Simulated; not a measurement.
**Conduction electrons in SnSb (Fm-3m)**

```xyz
2
Lattice="0.0000 3.0457 3.0457 3.0457 0.0000 3.0457 3.0457 3.0457 0.0000" Properties=species:S:1:pos:R:3 pbc="T T T"
Sn    0.0000    0.0000    0.0000
Sb    3.0457    3.0457    3.0457
```

Level of theory, where no other is named: PBEsol, all-electron LAPW, scalar-relativistic. k mesh 10×10×10, fine mesh 16×16×16, Fermi-Dirac smearing of 0.100 eV, basis error target 1 meV/atom. The cell was relaxed by PAW under this functional.

Levels and slopes are solved on a 16×16×16 mesh, and each state is taken as quadratic over its cell.

Task: What is the density of states at the Fermi level, and which bare Sommerfeld coefficient follows?

Result: N(E_F) = 0.467 states/eV/atom (both spins), so γ = (π²/3) k_B² N(E_F) = 1.1 mJ/(mol-atom K²) without electron-phonon or spin-fluctuation enhancement.

Task: What Drude plasma energy and σ/τ do the band velocities give?

Result: (ħω_p,α)² = (e²/ε₀VN_k) Σ_nkσ (∂E/∂k_α)² δ(E − E_F) gives ħω_p = (9.05, 9.05, 9.05) eV along x, y, z, and σ/τ = ε₀ω_p² = 16.7×10²⁰ Ω⁻¹m⁻¹s⁻¹ along x. Weighted by the density of states, the mean Fermi speed is 1.27×10⁶ m/s; the surface has an area of 17.1 Å⁻² for each spin direction.

Task: Which bands cross the Fermi level, and what do they carry?

Result: 

```csv
band,filled part,N (states/eV/cell),speed (10⁶ m/s),5th to 95th percentile,area (Å⁻²),filling
1,0.98,0.271,0.596,0.27 to 1.13,2.33,nearly full
2,0.52,0.662,1.55,0.86 to 1.90,14.8,partly filled
```

Task: Map the plane k₃ = 1/2 of the mesh: how many bands lie under the Fermi level at each point, counted from the least on the plane?

Result: k₁ runs to the right and k₂ upwards, each from −½ to ½ with 0 in the middle (the axes needn't be at right angles):
```
0001111111111100
1000111111110000
1100011111100001
1110001111000001
1111000111000011
1111100010000111
1111110000011111
1111111000111111
1111110000011111
1111000010001111
1110000111000111
1100000111100011
1100001111110001
1000011111111000
0001111111111100
0011111111111110
```

Task: On PAW files the program sums the optical response inside the mesh cells, interband lines and its own Drude term. Where does ε₁ rise through zero (a sharp plasmon if ε₂ is small there), and how much light is reflected?

Result: 

- Fine mesh: 16, 16, 16
- Window top: 25 eV
- Line width: 0.15 eV
- Drude damping: 0.2 eV
- ε₁ rises through zero at x: 14.29 eV
- ε₂ there x: 0.2
- Plasma energy (x, y, z): 9.031, 9.031, 9.031 eV
- Reflectivity at 1 eV, x-polarised: 0.8503
- Reflectivity at 2 eV, x-polarised: 0.8719
- Reflectivity at 3 eV, x-polarised: 0.8782

The plasma energy here is the program's own sum at the run's smearing; it differs from the value above by up to 0 %, through mesh and smearing.

Task: What does PAW give for the same cell?

Result: N(E_F) = 0.467 states/eV/atom and ħω_p,x = 9.05 eV.

Limits of these numbers: these sums move with the mesh, by several per cent and more for small sheets; frozen-core PAW files fitted under PBE, their cores solved anew for the functional of the run.

Run times: of two timed runs behind this (PBEsol band structure; inputs of 2 atoms), the shorter needed 96 s of wall time and the longer 2.7 min, on one thread of Arm Neoverse V2. Launch command: `dft run input.yaml --threads 1 --pin off --max-ram 3072MiB --backend cpu --events-out ev --progress --plain --runs-dir out`. The hosts were shared with other jobs. The program was a development build.
